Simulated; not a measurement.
Point defect: B on an Al site in AlP

Level of theory: DFT PBE, scalar-relativistic, plane waves, PAW. Run with 420 eV cutoff, 2×2×2 k-mesh, shifted by half a step, Gaussian smearing of 0.01 eV, collinear spin in charge +1, -1 alone.

Host crystal, relaxed:

```cif
data_structure
_symmetry_space_group_name_H-M 'P 1'
_symmetry_Int_Tables_number 1
_cell_length_a 3.8943
_cell_length_b 3.8943
_cell_length_c 3.8943
_cell_angle_alpha 60.000
_cell_angle_beta 60.000
_cell_angle_gamma 60.000
_cell_volume 41.76
loop_
_atom_site_label
_atom_site_type_symbol
_atom_site_fract_x
_atom_site_fract_y
_atom_site_fract_z
_atom_site_occupancy
Al1 Al 0.00000 0.00000 0.00000 1
P1 P 0.75000 0.75000 0.75000 1
```

Supercell of 32 atoms, rows in host cell vectors: -1 -1 3; -1 -1 -1; 3 -1 -1. Atoms relax at the host's cell from a start displaced at random by 0.05 Å near the defect, so other minima may exist. The cell is small, so energies carry finite-size errors of tenths of an eV. The host's Kohn–Sham gap is 1.63 eV. Atoms are taken from and returned to the elements' standard states. Charged cells are corrected for image charges with the computed static dielectric tensor (mean 10.4) and aligned with the host's potential at far atoms (alignment terms reach 0.30 eV; the program doubts the alignment in some charges, where it is up to 0.30 eV). No band-filling term is added, and the Fermi level counts from the host's valence band top.

Defect: B on an Al site set at (0.000, 0.000, 0.000) of the host cell. Before relaxation its nearest neighbours are 4 P at 2.38 Å.

| charge | E_f at the valence band top (eV) | over the neutral state (eV) | moment (μB) | largest move (Å) | atoms near the site |
| --- | --- | --- | --- | --- | --- |
| +1 | 2.17 | 0.36 | 1.00 | 0.31 | 4 P at 2.08 Å |
| 0 | 1.82 | 0.00 | 0.00 | 0.30 | 4 P at 2.09 Å |
| -1 | 4.00 | 2.18 | 0.50 | 0.30 | 4 P at 2.09 Å |

Among the charges computed the stable one is 0 at the valence band top and stays so across the gap. In charge +1, -1 the extra carrier would gain by moving to a band edge of the host, so it isn't bound in the gap. In charge +1, -1 the cell has partly filled bands: a level of the defect may be part filled, the carrier may sit in the host's bands, or levels may cross between the k points, so transitions that involve it are doubtful. Fractional moments come from partly filled bands of the small cell.

Run times: 7 of the runs behind this needed 0.82 to 33 s of wall time each (median 5.6 s), on 1 to 8 threads of AMD EPYC 9R45 (Zen 5) or Arm Neoverse V1 (where recorded). Of these: PBE single point, 3.9 s on 4 threads; PBE relaxation (3 runs), 17 to 33 s each on 4 threads. Launch command of the longest: `dft run input.yaml --threads 4 --pin off --max-ram 10240MiB --backend cpu --events-out ev --progress --plain --runs-dir out`. The times give a sense of scale, and aren't a controlled comparison. Some machines were shared with other jobs. The program was a development build.
